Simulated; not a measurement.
# NiO2: the effect of fixed moment

NiO2:

```xyz
3
Lattice="1.4021 0.8095 6.9743 -1.4021 0.8095 6.9743 0.0000 -1.6190 6.9743" Properties=species:S:1:pos:R:3 pbc="T T T"
Ni    0.0000    0.0000    0.0000
O     0.0000    0.0000    7.9254
O     0.0000    0.0000   12.9975
```

The cell comes from a database or a generator and needn't be the stable form of this composition.

Alike in all runs:

* Program: an electronic-structure code
* Task: single point
* Functional: PBE
* Potentials or basis: built-in PAW
* Cutoff: 420 eV (not typed: the program's choice for these potentials)
* k mesh: 9 × 9 × 9
* Occupations: fermi-dirac, width 0.05 eV

```tsv
fixed moment	spin	starting moments	energy over the lowest run (meV/atom)	pressure (GPa)	largest force (eV/Å)
0	collinear spin, program default start	-	0.0	0.9	0.03
0.2	collinear spin, ferromagnetic start	[0.2, 0.0, 0.0] μB	44.2	1.5	0.03
0.5	collinear spin, ferromagnetic start	[0.5, 0.0, 0.0] μB	112.5	2.6	0.01
0.8	collinear spin, ferromagnetic start	[0.8, 0.0, 0.0] μB	185.3	3.8	0.05
1	collinear spin, ferromagnetic start	[1.0, 0.0, 0.0] μB	234.7	4.7	0.12
1.2	collinear spin, ferromagnetic start	[1.2, 0.0, 0.0] μB	283.4	5.6	0.18
1.5	collinear spin, ferromagnetic start	[1.5, 0.0, 0.0] μB	?	?	?
2	collinear spin, ferromagnetic start	[2.0, 0.0, 0.0] μB	459.9	9.3	0.45
```

What does the run with fixed moment 1.5 give?

Energy over the lowest run 353.3 meV/atom; pressure 7.0 GPa; largest force 0.29 eV/Å.

Worked out: A parabola through the other rows of the energy over the lowest run, of slope 228 meV/atom per unit of fixed moment there, gives 348.3 meV/atom, against the run's 353.3. A parabola through the other rows of the pressure, of slope 4.65 GPa per unit of fixed moment there, gives 6.9 GPa, against the run's 7.0. A parabola through the other rows of the largest force, of slope 0.348 eV/Å per unit of fixed moment there, gives 0.25 eV/Å, against the run's 0.29.

Caveats: the total moment is fixed, so each spin has its own Fermi level; the thresholds are loose for stress; a cell with one magnetic atom can't hold antiferromagnetic order, which such compounds often take (some runs).

Cost: 8 timed runs behind this (PBE single point; inputs of 3 atoms) took 2.6 to 7.6 s of wall time each (median 5.7 s), on 2 threads of Arm Neoverse V2. Launch command: `dft run input.yaml --threads 2 --pin off --max-ram 5632MiB --backend cpu --events-out ev --progress --plain --runs-dir out`. The hosts were shared with other jobs. The program was a development build.
